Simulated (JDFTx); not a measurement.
# SiF4 in JDFTx: the effect of dispersion

SiF4:

```xyz
5
Lattice="-2.6753 2.6704 2.7188 2.7024 -2.6554 2.7310 2.6780 2.6582 -2.7039" Properties=species:S:1:pos:R:3 pbc="T T T"
Si    2.5893    2.6375   -2.5794
F     0.9250    0.8395    0.9362
F     3.6254    1.7299    1.7841
F     1.5824    1.8204    3.5850
F     2.0685   -1.6784    1.7929
```

Alike in all runs:

- Program: JDFTx 1.7.0 (patched build)
- Task: single point
- Functional: PBE
- Potentials or basis: PseudoDojo-SR-PBE-0.5-standard with smoothed tails
- Cutoff: 1143 eV
- Density cutoff: 9143 eV
- k mesh: 4 × 4 × 4
- Occupations: fermi-dirac, width 0.05 eV
- Spin: no spin polarisation

Question: One run gave: pressure 1.7 GPa; largest force 5.70 eV/Å. Which dispersion did it use?
A. D3
B. none
C. D3(BJ)
D. D2

Answer: B.

| dispersion | pressure (GPa) | largest force (eV/Å) |
| --- | --- | --- |
| none | 1.7 | 5.70 |
| D2 | 0.9 | 5.72 |
| D3 | 1.1 | 5.71 |
| D3(BJ) | 1.0 | 5.70 |

Caveats: forces of over 1 eV/Å show positions far from the minimum, so gaps and moduli don't describe the material at rest.

Wall times with 5 atoms in the input: PBE+D3(BJ) single point, 6 min; PBE+D3 single point, 6 min; PBE+D2 single point, 6 min; PBE single point, 6.1 min. They ran on one thread of Arm Neoverse V1. Launch command: `jdftx -c 1 -i SiF4.in -o SiF4.out`. The times give a sense of scale, and aren't a controlled comparison. The hosts were shared with other jobs.
